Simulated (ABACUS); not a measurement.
Runs of ABACUS 3.10.1 on Si. The structure is cubic, space group Fd-3m (No. 227). The conventional cell has a = 5.444 Å, b = 5.444 Å, c = 5.444 Å, α = 90.00°, β = 90.00°, γ = 90.00°. Si (site symmetry -43m) is surrounded by 4 Si at 2.36 Å. 

| task | level | potentials or basis | cell | k mesh | cutoff (eV) | max steps of the relaxation | force threshold | optimiser | stress threshold | symmetry key | mesh quality | gap on the mesh (eV) | pressure (GPa) | relaxed volume (Å³/atom) |
| --- | --- | --- | --- | --- | --- | --- | --- | --- | --- | --- | --- | --- | --- | --- |
| relaxation of cell and atoms | TASK | SG15 ONCV 1.2 PBE, plane waves | relaxed | 5 × 5 × 5 | 939 | 60 | 0.005 eV/Å | cg | 0.2 kbar | 1 | coarse | none | 0.0 | (a) |
| relaxation of cell and atoms | BLYP | GBRV ultrasoft 1.5 PBE, plane waves | relaxed | 6 × 6 × 6 | 544 | 60 | 0.01 eV/Å | cg | 0.5 kbar | 1 | not flagged | 1.01 | 0.0 | 21.29 |
| single point | BLYP | GBRV ultrasoft 1.5 PBE, plane waves | as given | 6 × 6 × 6 | 544 | - | - | - | - | 1 | not flagged | 0.95 | (b) | - |
| single point | rPW86PBE | SPMS ONCV 1.0 PBE, plane waves | as given | 6 × 6 × 6 | 816 | - | - | - | - | 1 | not flagged | 0.88 | (c) | - |

Alike in all rows: no spin polarisation; smearing fermi-dirac 0.05 eV.

Q: Estimate the missing entries.

A: (a) 43.81; (b) 4.8; (c) 3.3.

Caveats: some runs use coarse meshes; the potentials were made for another functional, which shifts forces and pressure; the volume moved by over 15 % (some runs).

A k mesh can miss the band edges.

A gap of «none» marks a metal or a gap under the smearing width.

Runs at the PBE level aren't shown here.

Wall time of the runs with 2 atoms in the input: rPW86PBE band structure, 4 s; BLYP band structure, 7 s; TASK cell relaxation, 14 s; BLYP cell relaxation, 18 s. They ran on 4 MPI ranks of various AMD EPYC and Intel Xeon processors. The times give a sense of scale, and aren't a controlled comparison. The hosts were shared with other jobs, which can slow a run.
